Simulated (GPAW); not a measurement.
# HfS2 (P-3m1) in GPAW: notebook, part 2 of 2

GPAW 26.7.0. Earlier steps stand in the parts before.

**6. Electron localisation function, PBEint**

Input file run.py:

```python
from ase.dft.bandgap import bandgap
from ase.io import read, write
from ase.units import Bohr, GPa
from gpaw import GPAW, PW, setup_paths
from gpaw.elf import elf_from_dft_calculation

setup_paths.insert(0, '.')

atoms = read('HfS2.cif')

calc = GPAW(mode=PW(600),
            xc='GGA_X_PBEINT+GGA_C_PBEINT',
            kpts={'size': (8, 8, 5), 'gamma': True},
            occupations={'name': 'fermi-dirac', 'width': 0.05},
            nbands=24,
            convergence={'density': 1e-05, 'energy': 1e-05},
            maxiter=150,
            txt='gpaw.txt')
atoms.calc = calc
energy = atoms.get_potential_energy()
forces = atoms.get_forces()
stress = atoms.get_stress()
calc.write('gs.gpw')
write('result.traj', atoms)
print(f'Energy: {energy:.6f} eV')
print('Forces (eV/A):')
print(forces.round(4))
print('Stress (GPa):', (stress / GPa).round(3))
print('Fermi level:', round(calc.get_fermi_level(), 4), 'eV')
print(f'Gap: {bandgap(calc)[0]:.4f} eV, direct: {bandgap(calc, direct=True)[0]:.4f} eV')

# fields on the real-space grid
write('density.cube', atoms, data=calc.get_pseudo_density() * Bohr**3)
write('potential.cube', atoms, data=calc.get_electrostatic_potential())
write('elf.cube', atoms, data=elf_from_dft_calculation(calc).data)
```

Input file HfS2.cif:

```cif
data_HfS2
_cell_length_a 3.63966418
_cell_length_b 3.63966418
_cell_length_c 6.05556247
_cell_angle_alpha 90.00000000
_cell_angle_beta 90.00000000
_cell_angle_gamma 120.00000000
_space_group_name_H-M_alt 'P1'
_space_group_name_Hall 'P 1'
_space_group_IT_number 1
loop_
_space_group_symop_operation_xyz
'x,y,z'
loop_
_atom_site_label
_atom_site_type_symbol
_atom_site_symmetry_multiplicity
_atom_site_Wyckoff_symbol
_atom_site_fract_x
_atom_site_fract_y
_atom_site_fract_z
_atom_site_occupancy
Hf1 Hf 1 a 0.0000000000 0.0000000000 0.0000000000 1
S1 S 1 a 0.3333333333 0.6666666667 0.2360479500 1
S2 S 1 a 0.6666666667 0.3333333333 0.7639520500 1
```

Potentials or basis: PAW data sets generated in the run's folder for this functional, pw.

On the command line:

```console
$ gpaw-setup -f GGA_X_PBEINT+GGA_C_PBEINT Hf S
$ OMP_NUM_THREADS=1 python run.py
```

gpaw.txt:

```text
__  _  _
 | _ |_)|_||  |
 |__||  | ||/\| - 26.7.0

Input parameters:
  mode=PW(ecut=600.0),
  convergence={'density': 1e-05, 'energy': 1e-05},
  kpts=MonkhorstPack(size=(8, 8, 5), gamma=True),
  maxiter=150,
  nbands=24,
  occupations=Occupations(name='fermi-dirac', width=0.05),
  xc=XC(name='GGA_X_PBEINT+GGA_C_PBEINT')

Diagonalizing LCAO Hamiltonian
Converting LCAO to pw mode

            S

        S

       Hf

Atoms  # Å, Bohr magnetons
|   | symbol |         x |        y |        z |    initial magnetic moments |
|---|--------|-----------|----------|----------|-----------------------------|
| 0 |     Hf |  0.000000 | 0.000000 | 0.000000 | ( 0.0000,  0.0000,  0.0000) |
| 1 |      S | -0.000000 | 2.101361 | 1.429403 | ( 0.0000,  0.0000,  0.0000) |
| 2 |      S |  1.819832 | 1.050681 | 4.626159 | ( 0.0000,  0.0000,  0.0000) |

Unit cell  # Å
| periodic |         x |        y |        z |  lengths |     angles |
|----------|-----------|----------|----------|----------|------------|
|      yes |  3.639664 | 0.000000 | 0.000000 | 3.639664 |  90.000000 |
|      yes | -1.819832 | 3.152042 | 0.000000 | 3.639664 |  90.000000 |
|      yes |  0.000000 | 0.000000 | 6.055562 | 6.055562 | 120.000000 |

Number of symmetries: 12
Symmetry operations  # r_c * U_cc + t_c -> r_c
|    | kind |            matrix            |
|----|------|------------------------------|
|  0 |  σ   |  1, 1, 0,  0,-1, 0,  0, 0, 1 |
|  1 |  S6  |  1, 1, 0, -1, 0, 0,  0, 0,-1 |
|  2 |  E   |  1, 0, 0,  0, 1, 0,  0, 0, 1 |
|  3 |  C2  |  1, 0, 0, -1,-1, 0,  0, 0,-1 |
|  4 |  C2  |  0, 1, 0,  1, 0, 0,  0, 0,-1 |
[... 141 lines left out ...]
|---------|-|-------------|-------|-------|
|iter:   1| |  -21.850021 | -0.03 |       |
|iter:   2| |  -21.679836 | -1.90 | -1.03 |
|iter:   3| |  -21.088462 | -1.33 | -1.08 |
|iter:   4| |  -21.081653 | -2.51 | -1.59 |
|iter:   5| |  -21.075316 | -3.33 | -1.84 |
|iter:   6| |  -21.074588 | -3.76 | -2.10 |
|iter:   7| |  -21.074594 | -5.55 | -3.33 |
|iter:   8| |  -21.074596c| -6.92 | -3.76 |
|iter:   9| |  -21.074596c| -8.11c| -4.55 |
|iter:  10| |  -21.074596c| -9.08c| -5.45c|

Converged in 10 steps
Energy contributions relative to reference atoms: (reference = -431448.774146)

Energy contributions:
  Kinetic:          19.248233
  Coulomb:         -22.060886
  Zero:             -0.220591
  External:          0.000000
  Xc:              -18.041352
  Entropy:          -0.000001
  Spinorbit:         0.000000
  ----------------------------
  Free energy:     -21.074596
  Extrapolated:    -21.074596

dipole moment: (-6.612373, -11.452966, -22.002929)  # |e|*Ang

Fermi level: 5.383
Eigenvalues  # (at kpt = [0.000, 0.000, 0.000])
| band index |      eig [eV] | occ [0-2] |
|------------|---------------|-----------|
|          0 |       -57.033 |     2.000 |
|        ... |               |           |
|          4 |        -8.188 |     2.000 |
|          5 |        -6.524 |     2.000 |
|          6 |         0.234 |     2.000 |
|          7 |         2.051 |     2.000 |
|          8 |         2.051 |     2.000 |
|          9 |         4.742 |     2.000 |
[... 8 lines left out ...]
|         18 |        10.583 |     0.000 |
|         19 |        14.332 |     0.000 |
|        ... |               |           |
|         23 |        18.883 |     0.000 |

Gap: 1.155 eV
Transition (v -> c):
  (s=0, k=5, n=11, [0.12, 0.00, 0.00]) -> (s=0, k=39, n=12, [0.50, 0.50, 0.40])
Direct/indirect transitions are different
Direct gap: 1.872 eV
Transition at: (s=0, k=12, n=11, [0.25, 0.00, -0.20])

Forces  # eV/Ang
|        x |        y |        z |
|----------|----------|----------|
|  0.00000 |  0.00000 |  0.00000 |  # Hf   0
| -0.00000 | -0.00000 |  0.08816 |  # S    1
|  0.00000 |  0.00000 | -0.08816 |  # S    2

Stress tensor  # eV/Ang^3
|         x |         y |         z |
|-----------|-----------|-----------|
|  0.004115 | -0.000000 |  0.000000 |
| -0.000000 |  0.004115 | -0.000000 |
|  0.000000 | -0.000000 | -0.006839 |

# Writing to gs.gpw (mode='')
```

stdout:

```text
Energy: -21.074596 eV
Forces (eV/A):
[[ 0.      0.      0.    ]
 [-0.     -0.      0.0882]
 [ 0.      0.     -0.0882]]
Stress (GPa): [ 0.659  0.659 -1.096 -0.     0.    -0.   ]
Fermi level: 5.3831 eV
Gap: 1.1554 eV, direct: 1.8720 eV
```

Results:

```yaml
Free_energy: -21.0746 eV
Pressure: -0.1 GPa
Largest_force: 0.088 eV/Å
Band_gap_on_the_k_mesh: 1.16 eV, indirect (least direct gap 1.87 eV)
```

Forces in eV/Å, atoms in the order of the input:
```
Hf   0.000  0.000  0.000
S    0.000  0.000  0.088
S    0.000  0.000 -0.088
```

Levels at points of the mesh, in eV from the valence-band top:
| k point | band 9 | band 10 | band 11 | band 12 | band 13 | band 14 | band 15 | band 16 |
| --- | --- | --- | --- | --- | --- | --- | --- | --- |
| (0.00, 0.00, 0.00) | -2.76 | -0.06 | -0.03 | -0.03 | 1.98 | 1.98 | 2.66 | 5.46 |
| (0.50, 0.50, 0.00) | -2.44 | -2.40 | -1.76 | -1.25 | 1.28 | 4.02 | 4.03 | 6.34 |

Caveat: spin-orbit coupling is left out, which moves the levels of the heavy elements; an odd mesh through Γ misses points on the zone boundary, where band edges often lie.

**7. Summary**

```csv
task,level,potentials or basis,cell,k mesh,cutoff (eV),maxiter,optimizer,fmax,max steps,eigensolver,mesh quality,gap on the mesh (eV),pressure (GPa),relaxed volume (Å³/atom),largest force (eV/Å)
relaxation of cell and atoms,PBE,"GPAW PAW data sets (gpaw-data 1.2.1), pw",relaxed,6 × 6 × 3,600,150,BFGS,0.02 eV/Å,60,-,not flagged,1.28,0.1,25.79,0.01
relaxation of cell and atoms,PBE+D4,"GPAW PAW data sets (gpaw-data 1.2.1), pw",relaxed,6 × 6 × 3,600,150,BFGS,0.01 eV/Å,100,-,not flagged,1.03,0.0,22.16,-
single point,HSE03,"GPAW PAW data sets (gpaw-data 1.2.1), pw",as given,4 × 4 × 2,450,60,-,-,-,-,coarse,2.07,-,-,-
electron localisation function,mBEEF,"GPAW PAW data sets (gpaw-data 1.2.1), pw",as given,8 × 8 × 5,600,150,-,-,-,davidson niter=4,not flagged,1.65,0.1,-,0.20
electron localisation function,PBEint,"PAW data sets generated in the run's folder for this functional, pw",as given,8 × 8 × 5,600,150,-,-,-,-,not flagged,1.16,-0.1,-,0.09
```

Alike in all rows: no spin polarisation; smearing fermi-dirac 0.05 eV.

Caveats: some runs use coarse meshes; spin-orbit coupling is left out, which moves the levels of the heavy elements; an odd mesh through Γ misses points on the zone boundary, where band edges often lie (some runs); the real-space grid changes only in steps as the cell moves (some runs); the PAW data sets were made with another functional, which shifts forces and pressure a little (some runs); this functional lacks dispersion, which binds the layers, so the pressure and a relaxed spacing across them are unreliable (some runs); exact exchange converges slowly with the k mesh, and this mesh is small (some runs).

Total energies depend on the potentials used, so only differences within one code and one set of settings carry meaning.

**8. Comparison with measurements**

Step 5. The gap isn't set beside the measured one, since this odd mesh misses points on the zone boundary.

Step 6. The gap isn't set beside the measured one, since this odd mesh misses points on the zone boundary.
